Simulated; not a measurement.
## MgS₂O₇: Coordination and ²⁵Mg quadrupole coupling

Cell: a Materials Project structure (computed, not necessarily an observed phase), atoms as given.

Space group P-1 (No. 2); a = 4.9019, b = 6.9439, c = 8.2145 Å, α = 92.42°, β = 94.78°, γ = 106.17°.

| site | Wyckoff | site symmetry | x | y | z |
| --- | --- | --- | --- | --- | --- |
| Mg1 | 1c | -1 | 0.0000 | 0.5000 | 0.0000 |
| Mg2 | 1f | -1 | 0.5000 | 0.0000 | 0.5000 |
| S3 | 2i | 1 | 0.5059 | 0.6459 | 0.7675 |
| S5 | 2i | 1 | 0.1309 | 0.2505 | 0.6881 |
| O7 | 2i | 1 | 0.7330 | 0.5605 | 0.8162 |
| O9 | 2i | 1 | 0.3433 | 0.6812 | 0.8981 |
| O11 | 2i | 1 | 0.5908 | 0.8111 | 0.6666 |
| O13 | 2i | 1 | 0.2845 | 0.4781 | 0.6382 |
| O15 | 2i | 1 | 0.8973 | 0.1914 | 0.5621 |
| O17 | 2i | 1 | 0.3400 | 0.1418 | 0.6788 |
| O19 | 2i | 1 | 0.0531 | 0.2709 | 0.8519 |

One atom of each set is listed.

Method: Kohn–Sham DFT, r2SCAN, plane waves and PAW, scalar-relativistic, 500 eV cutoff, Γ-centred 5×3×3 k-points, Fermi–Dirac smearing 0.02 eV.

Q(²⁵Mg) = 199.4 mb.

**Question.** Rank these Mg sites by |C_Q|, smallest first.
A. Mg2: 6 O at 2.04–2.06 Å
B. Mg1: 6 O at 2.05–2.06 Å

**Answer.** A (0.754 MHz, η = 0.55), B (2.77 MHz, η = 0.73).

Like point charges on the first shell alone (each adding as 1/d³) would give the same order.

The largest force is 0.4 eV/Å, so the atoms aren't at the calculated equilibrium and relaxing them would move these values.

The run behind this (20 atoms in its input) needed 46 s of wall time on one thread of AMD EPYC 9R14 (Zen 4). The command was `dft run input.yaml --threads 1 --pin off --max-ram 2560MiB --backend cpu --events-out ev --progress --plain --runs-dir out`. The host was shared, and the program was a development build.
